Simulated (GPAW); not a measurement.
# InPd (Pm-3m) in GPAW: notebook

One crystal, InPd, is run at these levels: PBEsol, r2SCAN; tasks: equation of state.

Program: GPAW 26.7.0. These are calculated values, not measurements. Logs are shortened: lines on timing, memory, paths and dates and some standing lists are left out, and cuts for length are marked. The log counts tension as positive stress, the text compression.

## 1. The crystal as given

Symmetry: Pm-3m, No. 221, cubic system. Conventional cell: a = 3.272 Å, b = 3.272 Å, c = 3.272 Å, α = 90.00°, β = 90.00°, γ = 90.00°. In (site symmetry m-3m) has 8 Pd at 2.83 Å as nearest neighbours. Pd (site symmetry m-3m) has 8 In at 2.83 Å as nearest neighbours.

The cell comes from a database or a generator and needn't be the stable form of this composition.

## 2. Equation of state, PBEsol

run.py

```python
from ase import Atoms
from ase.eos import EquationOfState
from ase.io import Trajectory
from ase.units import GPa
from gpaw import GPAW, PW, setup_paths

setup_paths.insert(0, '.')

atoms = Atoms(['In', 'Pd'],
              cell=[[3.27188478, 0.0, 0.0],
                    [0.0, 3.27188478, 0.0],
                    [0.0, 0.0, 3.27188478]],
              scaled_positions=[[0.0, 0.0, 0.0],
                                [0.5, 0.5, 0.5]],
              pbc=True)

traj = Trajectory('eos.traj', 'w')
volumes, energies = [], []
for x in [0.94, 0.96, 0.98, 1.0, 1.02, 1.04, 1.06]:
    a = atoms.copy()
    a.set_cell(atoms.cell * x**(1 / 3), scale_atoms=True)
    calc = GPAW(mode=PW(600),
                xc='PBEsol',
                kpts={'size': (8, 8, 8), 'gamma': True},
                occupations={'name': 'fermi-dirac', 'width': 0.05},
                nbands=26,
                convergence={'density': 1e-05, 'energy': 1e-05},
                maxiter=150,
                txt=f'eos-{x:.2f}.txt')
    a.calc = calc
    energies.append(a.get_potential_energy(force_consistent=True))
    volumes.append(a.get_volume())
    p = -a.get_stress()[:3].mean() / GPa
    calc.write(f'eos-{x:.2f}.gpw')
    traj.write(a)
    print(f'{x:.2f} {volumes[-1]:10.4f} A^3 {energies[-1]:14.6f} eV {p:9.3f} GPa', flush=True)

v0, e0, B = EquationOfState(volumes, energies, eos='birchmurnaghan').fit()
print(f'V0 = {v0:.4f} A^3, E0 = {e0:.6f} eV, B0 = {B / GPa:.2f} GPa')
```

Potentials or basis: PAW data sets generated in the run's folder for this functional, pw.

Launch:

```bash
$ gpaw-setup -f PBEsol In Pd
$ OMP_NUM_THREADS=1 python run.py
```

What it wrote:

```text
__  _  _
 | _ |_)|_||  |
 |__||  | ||/\| - 26.7.0

Input parameters:
  mode=PW(ecut=600.0),
  convergence={'density': 1e-05, 'energy': 1e-05},
  kpts=MonkhorstPack(size=(8, 8, 8), gamma=True),
  maxiter=150,
  nbands=26,
  occupations=Occupations(name='fermi-dirac', width=0.05),
  xc=XC(name='PBEsol')

Diagonalizing LCAO Hamiltonian
Converting LCAO to pw mode
   .-------.
  /|       |
 * |       |
 | |  Pd   |
 | .-------.
 |/       /
 In------*

Atoms  # Å, Bohr magnetons
|   | symbol |        x |        y |        z |    initial magnetic moments |
|---|--------|----------|----------|----------|-----------------------------|
| 0 |     In | 0.000000 | 0.000000 | 0.000000 | ( 0.0000,  0.0000,  0.0000) |
| 1 |     Pd | 1.602546 | 1.602546 | 1.602546 | ( 0.0000,  0.0000,  0.0000) |

Unit cell  # Å
| periodic |        x |        y |        z |  lengths |    angles |
|----------|----------|----------|----------|----------|-----------|
|      yes | 3.205093 | 0.000000 | 0.000000 | 3.205093 | 90.000000 |
|      yes | 0.000000 | 3.205093 | 0.000000 | 3.205093 | 90.000000 |
|      yes | 0.000000 | 0.000000 | 3.205093 | 3.205093 | 90.000000 |

Number of symmetries: 48
Symmetry operations  # r_c * U_cc + t_c -> r_c
|    | kind |            matrix            |
|----|------|------------------------------|
|  0 |  E   |  1, 0, 0,  0, 1, 0,  0, 0, 1 |
|  1 |  σ   |  1, 0, 0,  0, 1, 0,  0, 0,-1 |
|  2 |  σ   |  1, 0, 0,  0, 0, 1,  0, 1, 0 |
|  3 |  C4  |  1, 0, 0,  0, 0, 1,  0,-1, 0 |
|  4 |  C4  |  1, 0, 0,  0, 0,-1,  0, 1, 0 |
|  5 |  σ   |  1, 0, 0,  0, 0,-1,  0,-1, 0 |
|  6 |  σ   |  1, 0, 0,  0,-1, 0,  0, 0, 1 |
|  7 |  C2  |  1, 0, 0,  0,-1, 0,  0, 0,-1 |
|  8 |  σ   |  0, 1, 0,  1, 0, 0,  0, 0, 1 |
|  9 |  C2  |  0, 1, 0,  1, 0, 0,  0, 0,-1 |
| 10 |  C3  |  0, 1, 0,  0, 0, 1,  1, 0, 0 |
| 11 |  S6  |  0, 1, 0,  0, 0, 1, -1, 0, 0 |
| 12 |  S6  |  0, 1, 0,  0, 0,-1,  1, 0, 0 |
| 13 |  C3  |  0, 1, 0,  0, 0,-1, -1, 0, 0 |
| 14 |  C4  |  0, 1, 0, -1, 0, 0,  0, 0, 1 |
| 15 |  S4  |  0, 1, 0, -1, 0, 0,  0, 0,-1 |
| 16 |  C3  |  0, 0, 1,  1, 0, 0,  0, 1, 0 |
| 17 |  S6  |  0, 0, 1,  1, 0, 0,  0,-1, 0 |
| 18 |  σ   |  0, 0, 1,  0, 1, 0,  1, 0, 0 |
| 19 |  C4  |  0, 0, 1,  0, 1, 0, -1, 0, 0 |
| 20 |  C2  |  0, 0, 1,  0,-1, 0,  1, 0, 0 |
| 21 |  S4  |  0, 0, 1,  0,-1, 0, -1, 0, 0 |
| 22 |  S6  |  0, 0, 1, -1, 0, 0,  0, 1, 0 |
| 23 |  C3  |  0, 0, 1, -1, 0, 0,  0,-1, 0 |
| 24 |  S6  |  0, 0,-1,  1, 0, 0,  0, 1, 0 |
| 25 |  C3  |  0, 0,-1,  1, 0, 0,  0,-1, 0 |
| 26 |  C4  |  0, 0,-1,  0, 1, 0,  1, 0, 0 |
| 27 |  σ   |  0, 0,-1,  0, 1, 0, -1, 0, 0 |
| 28 |  S4  |  0, 0,-1,  0,-1, 0,  1, 0, 0 |
| 29 |  C2  |  0, 0,-1,  0,-1, 0, -1, 0, 0 |
| 30 |  C3  |  0, 0,-1, -1, 0, 0,  0, 1, 0 |
| 31 |  S6  |  0, 0,-1, -1, 0, 0,  0,-1, 0 |
| 32 |  C4  |  0,-1, 0,  1, 0, 0,  0, 0, 1 |
| 33 |  S4  |  0,-1, 0,  1, 0, 0,  0, 0,-1 |
| 34 |  S6  |  0,-1, 0,  0, 0, 1,  1, 0, 0 |
| 35 |  C3  |  0,-1, 0,  0, 0, 1, -1, 0, 0 |
| 36 |  C3  |  0,-1, 0,  0, 0,-1,  1, 0, 0 |
| 37 |  S6  |  0,-1, 0,  0, 0,-1, -1, 0, 0 |
| 38 |  σ   |  0,-1, 0, -1, 0, 0,  0, 0, 1 |
| 39 |  C2  |  0,-1, 0, -1, 0, 0,  0, 0,-1 |
| 40 |  σ   | -1, 0, 0,  0, 1, 0,  0, 0, 1 |
| 41 |  C2  | -1, 0, 0,  0, 1, 0,  0, 0,-1 |
| 42 |  C2  | -1, 0, 0,  0, 0, 1,  0, 1, 0 |
| 43 |  S4  | -1, 0, 0,  0, 0, 1,  0,-1, 0 |
| 44 |  S4  | -1, 0, 0,  0, 0,-1,  0, 1, 0 |
| 45 |  C2  | -1, 0, 0,  0, 0,-1,  0,-1, 0 |
| 46 |  C2  | -1, 0, 0,  0,-1, 0,  0, 0, 1 |
| 47 |  i   | -1, 0, 0,  0,-1, 0,  0, 0,-1 |

BZ-sampling:
  Number of BZ points: 512
  Number of IBZ points: 35

  Monkhorst-Pack size: [8, 8, 8]
  Monkhorst-Pack shift: [0.0625, 0.0625, 0.0625]

K-points  # in reciprocal-cell coordinates
|     |                                coordinates |     weight |
|-----|--------------------------------------------|------------|
|   0 | (  0.00000000,   0.00000000,   0.00000000) | 0.00195312 |
|   1 | (  0.12500000,   0.00000000,   0.00000000) | 0.01171875 |
|   2 | (  0.12500000,   0.12500000,   0.00000000) | 0.02343750 |
|   3 | (  0.12500000,   0.12500000,   0.12500000) | 0.01562500 |
|   4 | (  0.25000000,   0.00000000,   0.00000000) | 0.01171875 |
|   5 | (  0.25000000,   0.12500000,   0.00000000) | 0.04687500 |
|   6 | (  0.25000000,   0.12500000,   0.12500000) | 0.04687500 |
|   7 | (  0.25000000,   0.25000000,   0.00000000) | 0.02343750 |
|   8 | (  0.25000000,   0.25000000,   0.12500000) | 0.04687500 |
|   9 | (  0.25000000,   0.25000000,   0.25000000) | 0.01562500 |
| ... |                                            |            |
|  34 | (  0.50000000,   0.50000000,   0.50000000) | 0.00195312 |

Plane wave coefficients: 1110
Cutoff: 600.0 eV

Spin-components: 1 (collinear spins)
Bands:           26
Projectors:      12
Spin-degeneracy: 2
Datatype:        complex128

Parallelization:
  kpt:    1
  domain: 1
  band:   1

Density:
  Valence electrons: 29.0
  Components: 1
  Grid points: [20 20 20]
  Charge: 0.0  # |e|

Potential:
  Grid points: [20 20 20]

species:
  In:
    name:    Indium
    Z:       49.0
    valence: 13
    core:    36
    charge:  0.0  # [|e|]
    compensation charges:
      type: gauss
      rc: 0.36  # [Å]
      lmax: 2
    cutoffs:
      filter: 2.09  # [Å]
      core: 2.48  # [Å]
    projectors
    | kind |    occ | energy [eV] | rcut [Å] |
    |------|--------|-------------|----------|
    |   5s |  2.000 |      -8.248 |    1.185 |
    |   5p |  1.000 |      -2.521 |    1.244 |
    |   4d | 10.000 |     -18.596 |    1.148 |
    |    s |        |      18.964 |    1.185 |
    |    p |        |      24.691 |    1.244 |
    |    d |        |       8.615 |    1.148 |

    Using partial waves for In as LCAO basis

  Pd:
    name:    Palladium
    Z:       46.0
    valence: 16
    core:    30
    charge:  0.0  # [|e|]
    compensation charges:
      type: gauss
      rc: 0.38  # [Å]
      lmax: 2
    cutoffs:
      filter: 2.38  # [Å]
      core: 2.28  # [Å]
    projectors
    | kind |    occ | energy [eV] | rcut [Å] |
    |------|--------|-------------|----------|
    |   5s |  0.000 |      -3.290 |    1.228 |
    |   4p |  6.000 |     -51.151 |    1.360 |
    |   5p |  0.000 |      -0.235 |    1.360 |
    |   4d | 10.000 |      -4.049 |    1.228 |
    |    s |        |      23.922 |    1.228 |
    |    d |        |      23.162 |    1.228 |

    Using partial waves for Pd as LCAO basis

Reference energy: -297063.209408  # eV

eigensolver:
  PPCG
  Converge bands: occupied
  niter=2

density mixing:
  MSR1-Mixer
  Pratt-step length: 0.05
  Maximum mixing coefficient: 0.75
  Old densities: 10
  SVD Regularization: 0.005
  Good broyden scale: 1.0
  Trust region scale: 1.0
  Backstep threshold: 4.0
  History deletion threshold: 6.0
  Fourier metric: weight=20.0, sigma=0.015

occupation numbers:
  Fermi-Dirac:
    width: 0.0500  # eV

poisson solver:
  ecut: 4800.0  # eV

xc functional:
  name: PBEsol with 2 nearest neighbor stencil

convergence criteria:
[... 6 lines left out ...]
|iter     | |      energy | eigst |  dens |
|---------|-|-------------|-------|-------|
|iter:   1| |  -10.633248 | +0.28 |       |
|iter:   2| |   -9.980940 | -1.99 | -1.04 |
|iter:   3| |   -8.912249 | -1.36 | -1.12 |
|iter:   4| |   -8.869490 | -2.75 | -1.64 |
|iter:   5| |   -8.854847 | -3.04 | -1.89 |
|iter:   6| |   -8.854336 | -4.24 | -2.61 |
|iter:   7| |   -8.854349 | -6.30 | -3.74 |
|iter:   8| |   -8.854353c| -6.65 | -4.10 |
|iter:   9| |   -8.854353c| -7.58c| -4.89 |
|iter:  10| |   -8.854353c| -8.34c| -5.33c|

Converged in 10 steps
Energy contributions relative to reference atoms: (reference = -297063.209408)

Energy contributions:
  Kinetic:          15.659694
  Coulomb:         -16.661328
  Zero:             -0.034457
  External:          0.000000
  Xc:               -7.813323
  Entropy:          -0.009877
  Spinorbit:         0.000000
  ----------------------------
  Free energy:      -8.859291
  Extrapolated:     -8.854353

dipole moment: (-10.779650, -10.779650, -10.779650)  # |e|*Ang

Fermi level: 10.635
Eigenvalues  # (at kpt = [0.000, 0.000, 0.000])
| band index |      eig [eV] | occ [0-2] |
|------------|---------------|-----------|
|          0 |       -39.692 |     2.000 |
|        ... |               |           |
|          6 |        -3.741 |     2.000 |
|          7 |        -3.741 |     2.000 |
|          8 |         0.108 |     2.000 |
|          9 |         6.624 |     2.000 |
|         10 |         6.624 |     2.000 |
|         11 |         8.340 |     2.000 |
[... 8 lines left out ...]
|         20 |        27.111 |     0.000 |
|         21 |        27.111 |     0.000 |
|        ... |               |           |
|         25 |        33.289 |     0.000 |

No gap
No difference between direct/indirect transitions

Stress tensor  # eV/Ang^3
|         x |         y |         z |
|-----------|-----------|-----------|
| -0.036268 | -0.000000 |  0.000000 |
| -0.000000 | -0.036268 |  0.000000 |
|  0.000000 |  0.000000 | -0.036268 |

# Writing to eos-0.94.gpw (mode='')
```

stdout:

```text
0.94    32.9247 A^3      -8.859291 eV     5.811 GPa
0.96    33.6252 A^3      -8.877369 eV     2.420 GPa
0.98    34.3258 A^3      -8.881564 eV    -0.550 GPa
1.00    35.0263 A^3      -8.873629 eV    -3.139 GPa
1.02    35.7268 A^3      -8.855064 eV    -5.413 GPa
1.04    36.4273 A^3      -8.827175 eV    -7.409 GPa
1.06    37.1279 A^3      -8.791164 eV    -9.124 GPa
V0 = 34.2039 A^3, E0 = -8.881756 eV, B0 = 138.59 GPa
```

It took 1.7 min on 1 thread of Arm Neoverse V2, shared host; peak memory 0.28 GiB.

What came out:

- Equilibrium volume: 17.10 Å³/atom
- Bulk modulus: 139 GPa
- Pressure derivative of the bulk modulus: 5.5

Energy against volume, from the lowest point:
```
volume (Å³/atom)  energy (meV/atom)
          16.462              11.14
          16.813               2.10
          17.163               0.00
          17.513               3.97
          17.863              13.25
          18.214              27.19
          18.564              45.20
```

## 3. Equation of state, r2SCAN

run.py, as its differences from that of step 2:

```diff
@@ -4,5 +4,3 @@
 from ase.units import GPa
-from gpaw import GPAW, PW, setup_paths
-
-setup_paths.insert(0, '.')
+from gpaw import GPAW, PW
 
@@ -22,3 +20,3 @@
     calc = GPAW(mode=PW(600),
-                xc='PBEsol',
+                xc='MGGA_X_R2SCAN+MGGA_C_R2SCAN',
                 kpts={'size': (8, 8, 8), 'gamma': True},
```

Potentials or basis: GPAW PAW data sets (gpaw-data 1.2.1), pw.

Launch:

```bash
$ OMP_NUM_THREADS=1 python run.py
```

Run time: 5 min. Hardware: 1 thread of Arm Neoverse V2, shared host; peak memory 1 GiB.

The run converged. Its results:

- Equilibrium volume: 17.50 Å³/atom (rough: see the caveat)
- Bulk modulus: 133 GPa (rough)

Energy against volume, from the lowest point:
| volume (Å³/atom) | energy (meV/atom) |
| --- | --- |
| 16.462 | 29.19 |
| 16.813 | 12.27 |
| 17.163 | 2.83 |
| 17.513 | 0.00 |
| 17.863 | 2.99 |
| 18.214 | 11.10 |
| 18.564 | 23.68 |

Caveat: the PAW data sets were made with another functional, which shifts forces and pressure a little.
